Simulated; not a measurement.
Predict the output of the script below (unnamed code through its Python package).

`yga2.xyz`
```text
3
Lattice="4.217 0.0 0.0 -2.1085 3.65202913 0.0 0.0 0.0 4.111" Properties=species:S:1:pos:R:3 pbc="T T T"
Y     0.00000000    0.00000000    0.00000000
Ga   -0.00000000    2.43468609    2.05550000
Ga    2.10850000    1.21734304    2.05550000
```

Script `restart_yga2.py`:
```python
"""Start a denser mesh for YGa2 from a saved density."""

import warnings

import dft as az

warnings.simplefilter("ignore", az.DeckWarning)

structure = az.Crystal.from_extxyz("yga2.xyz")

base = (
    structure.calculation()
    .functional("pbesol")
    .pseudopotentials("paw")
    .occupations(az.OccupationsMethod.FERMI_DIRAC, width=0.15)
)
coarse = base.kpoints(*(3, 3, 3)).checkpoint(write="ground.run").run(threads=1).report
warm = base.kpoints(*(6, 6, 6)).checkpoint(read="ground.run").run(threads=1).report
cold = base.kpoints(*(6, 6, 6)).run(threads=1).report
for label, r in (("coarse", coarse), ("fine, from the saved density", warm), ("fine, fresh start", cold)):
    print(f"{label:30s} F = {r['free_energy_ev']:.5f} eV  iterations {r['n_iterations']}")
```

Output of `python restart_yga2.py`:
```text
coarse                         F = -11283.34092 eV  iterations 7
fine, from the saved density   F = -11283.65865 eV  iterations 7
fine, fresh start              F = -11283.65865 eV  iterations 7
```

Absolute energies stand on the zero of these potentials, so only differences at equal settings mean something. A total without «per atom» is that of the cell as typed. The mesh is modest for a metal, so energies can be off by several to tens of meV an atom and pressures by half a GPa or more; differences at equal mesh fare better. A Fermi-Dirac width this large means warm electrons, whose thermal share enters the free energy. The structure is a deposited one; some such entries were measured under pressure or heat, so a shift against it needn't be the functional's error alone. Finished in 4.5 s on 1 thread of Arm Neoverse V2, on a shared host, peak memory 0.4 GiB.

(Lines on the test bed's own set-up are left out of the output.)
